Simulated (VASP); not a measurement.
Runs of VASP 6.6.1 on BaO2. It takes space group I4mm (No. 107, tetragonal). The conventional cell has a = 3.802 Å, b = 3.802 Å, c = 6.779 Å, α = 90.00°, β = 90.00°, γ = 90.00°. Ba (site symmetry 4mm) has 10 O at 2.62 to 2.80 Å as nearest neighbours. O (site symmetry 4mm) has 1 O at 1.48 Å as nearest neighbours. Around O (site symmetry 4mm) lie 1 O at 1.48 Å. 

| cell | gap on the mesh (eV) | pressure (GPa) | largest force (eV/Å) |
| --- | --- | --- | --- |
| all O atoms moved +0.025 Å, as atom 2 along Cartesian [0 0 1] | 2.16 | 5.2 | 0.33 |
| all O atoms moved +0.050 Å, as atom 2 along Cartesian [0 0 1] | 2.16 | 5.2 | 0.36 |
| all O atoms moved +0.075 Å, as atom 2 along Cartesian [0 0 1] | 2.16 | 5.3 | 0.40 |
| all O atoms moved -0.100 Å, as atom 2 along Cartesian [0 0 1] | 2.17 | (b) | (a) |

Alike in all rows: task single point; level PBE; potentials or basis VASP PAW PBE potentials, release 64 (Ba_sv, O); no spin polarisation; k mesh 10 × 10 × 10; cutoff (eV) 520; smearing gaussian 0.05 eV.

Q: Estimate the missing entries.

A: (a) 0.43; (b) 5.4.

Caveats: spin-orbit coupling is left out, which moves the levels of the heavy elements.

A k mesh can miss the band edges, and the runs leave out spin-orbit coupling on Ba.

Timing: 4 timed runs behind this (PBE single point; inputs of 3 atoms) took 54 s to 1.9 min of wall time each, on one MPI rank of Intel Xeon Platinum 8259CL (Skylake/Cascade Lake). Launch command: `mpirun -np 1 vasp_std > vasp.out`. The hosts were shared with other jobs, which can slow a run.
